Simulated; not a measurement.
## RbCaH3: one input, then a changed one

The cell is the one relaxed in the Materials Project (mp-23949), not relaxed further here; entries there can be hypothetical.

First run: DFT, PBEsol, all-electron LAPW, scalar-relativistic.

Command: `dft run input.yaml --threads 2 --pin off --max-ram 5120MiB --backend cpu --events-out ev --progress --plain --runs-dir out` The run took 6.7 s on 2 threads of Intel(R) Xeon(R) Processor @ 2.70GHz, with other jobs on the host, peak memory 0.32 GiB.

```yaml
crystal:
  lattice:
    - [4.52097295, 0.0, 0.0]
    - [0.0, 4.52097295, 0.0]
    - [0.0, 0.0, 4.52097295]
  atoms:
    - { symbol: Rb, position: [0.0, 0.0, 0.0] }
    - { symbol: Ca, position: [0.5, 0.5, 0.5] }
    - { symbol: H, position: [0.5, 0.0, 0.5] }
    - { symbol: H, position: [0.5, 0.5, 0.0] }
    - { symbol: H, position: [0.0, 0.5, 0.5] }
kpoints:
  mp_grid: { grid: [6, 6, 6] }
scf:
  occupations: { method: fermi_dirac, width: 0.03 }
hamiltonian:
  xc: pbesol
  pseudopotentials:
    kind: all_electron
    lapw: { basis_error: 0.001 }
    nuclear_model: point
output:
  forces: true
  stress: true
  eigenvalues: true
```

Result: converged; pressure -0.81 GPa; gap on the k mesh 3.08 eV; 8 SCF iterations.

The input is then changed:

```diff
@@ -11,7 +11,7 @@
     - { symbol: H, position: [0.0, 0.5, 0.5] }
 kpoints:
-  mp_grid: { grid: [6, 6, 6] }
+  mp_grid: { grid: [6, 6, 6], shift: [0.5, 0.5, 0.5] }
 scf:
-  occupations: { method: fermi_dirac, width: 0.03 }
+  occupations: { method: fermi_dirac, width: 0.001 }
 hamiltonian:
   xc: pbesol
```

(1) What does the second run give?

Results:

(1) It converged; energy at zero smearing 0.0 meV/atom from the first run; pressure -0.81 GPa; gap on the k mesh 3.40 eV (the mesh can miss the band edges); 8 SCF iterations.
